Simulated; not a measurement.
Will it converge? TiO₂

System: TiO₂, the coordinates of a database entry, unrelaxed (space group P2_1/c); the cell holds 12 atoms. Forces or pressure are large there, so the entry is far from the computed equilibrium and may be faulty or of a sample under other conditions, or the chosen U doesn't suit it. Source: COD entry 9015355; the sample's temperature and pressure aren't taken into account, and it need not be the stable phase.

```
Ti O
1.0
     4.58900    0.00000    0.00000
     0.00000    4.84900    0.00000
    -0.70820    0.00000    4.68275
Ti O
4 8
Direct
  0.30900 0.04500 0.21800
  0.69100 0.54500 0.28200
  0.69100 0.95500 0.78200
  0.30900 0.45500 0.71800
  0.05600 0.34700 0.28200
  0.94400 0.84700 0.21800
  0.94400 0.65300 0.71800
  0.05600 0.15300 0.78200
  0.42500 0.72700 0.46300
  0.57500 0.22700 0.03700
  0.57500 0.27300 0.53700
  0.42500 0.77300 0.96300
```

Numbers behind element symbols give the atom's place in this list.

Method: DFT, PBE+U, PAW, plane waves, scalar-relativistic.

| Setting | Value |
| --- | --- |
| Hubbard term (Dudarev form) | U − J = 6.9 eV on Ti d, on Löwdin-orthonormalised all-electron atomic orbitals |
| Plane-wave cutoff | 420 eV |
| k-point mesh | 4×4×4 (Γ-centred) |
| Occupations | Fermi–Dirac smearing, 0.05 eV |
| Spin | collinear, starting moments Ti1 1.00, Ti2 1.00, Ti3 1.00, Ti4 1.00 μB |

The starting density is a sum of atomic densities. β is the mixing step of the charge; the magnetisation has a step of its own, which the program sets unless it is named.

Only one magnetic start was run, with no search, so the state need not be the lowest.

Default run: converged in 18 iterations, non-magnetic, a gap of 1.81 eV on the k-mesh. The search for lower states is off, and runs that name a mixer don't switch to direct minimisation.

Q: What happens with 1 band beyond the filled ones (limit 80 iterations)?

A: Input refused. inconsistent input (scf.n_extra_bands): n_bands = 49 cannot host the net starting moment |Σ_I m_I| = 4.0000 μB: with N_el = 96 the majority spin channel must hold (N_el + |M|)/2 = 50.0000 electrons at no more than one per band — at least 50 bands (49 bands cap the reachable moment at 2·n_bands − N_el = 2.0000 μB) [...]

Q: What happens with Broyden, β 0.4, magnetisation mixing 1.6 (limit 80 iterations)?

A: Converged in 16 iterations: the same free energy.

Q: Change to Broyden, β 0.1, history 16, no preconditioner (limit 80 iterations). Does it converge, and to what?

A: Converged in 32 iterations: the same free energy.

Q: Outcome with Fermi–Dirac width 0.003 eV, no switch to direct minimisation (limit 80 iterations)?

A: Converged in 18 iterations: free energy unchanged, zero-width estimate unchanged.

Q: Rank these settings by the iterations they needed, fewest first.
A. Anderson, β 1.0, history 12, no preconditioner
B. Broyden, β 0.1, history 16, no preconditioner
C. default SCF settings
D. Broyden, β 0.4, magnetisation mixing 1.6
E. Anderson, β 0.2, history 2, no preconditioner

A: D (16), A (17), C (18), B (32), E (53).

Command:
```sh
dft run input.yaml --threads 2 --pin off --max-ram 5120MiB --backend cpu --events-out ev --progress --plain --runs-dir out
```

Machine: 2 threads of Arm Neoverse V2 (shared host).

Q: About how long does the default run take there, and how much memory does it need?

A: 32 s, 0.67 GiB (18 iterations, 30 k-points after symmetry).
